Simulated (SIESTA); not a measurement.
The system is SnS.

```
Sn S
1.0
     2.07400   -5.74000    0.00000
     2.07400    5.74000    0.00000
     0.00000    0.00000    4.17700
Sn S
2 2
Direct
  0.12000 0.88000 0.75000
  0.88000 0.12000 0.25000
  0.34900 0.65100 0.75000
  0.65100 0.34900 0.25000
```

Measurements of this composition are mostly on another form, of space group No. 62.

Base run:

```yaml
Program: SIESTA 5.4.2
Functional: PBEsol
Potentials_or_basis: PseudoDojo 0.4 standard (PBEsol files)
Basis: DZP (energy shift 0.003 Ry; two zetas on semicore shells)
Grid_cutoff: 500 Ry
Energy_shift: 0.003 Ry
k_mesh: 7 × 7 × 7
Occupations: fermi-dirac, width 0.05 eV
Spin: no spin polarisation
```

Its results: band gap on the k mesh 0.76 eV, indirect (least direct gap 0.91 eV); pressure -3.3 GPa; largest force 0.282 eV/Å.

Question: The run is repeated on the same cell with these changes: functional from PBEsol to LDA; potentials or basis from PseudoDojo 0.4 standard (PBEsol files) to PseudoDojo 0.4 standard (LDA files). What comes out?

Answer: Band gap on the k mesh 0.78 eV, indirect (least direct gap 0.93 eV); pressure -4.7 GPa; largest force 0.371 eV/Å.

Caveats: spin-orbit coupling is left out, which moves the levels of the heavy elements; the mesh misses the band edges, which the band path finds closer together; the cell was measured hot, at 905 K; the basis of atomic orbitals isn't converged, which shifts pressures, moduli and gaps.

Wall-clock times with 4 atoms in the input: LDA band structure, 1.9 min; PBEsol band structure, 2 min. They ran on one thread of Arm Neoverse V1. Launch command: `siesta < SnS.fdf > SnS.out 2>&1`. Each time covers all that its run computed. The hosts were shared with other jobs.
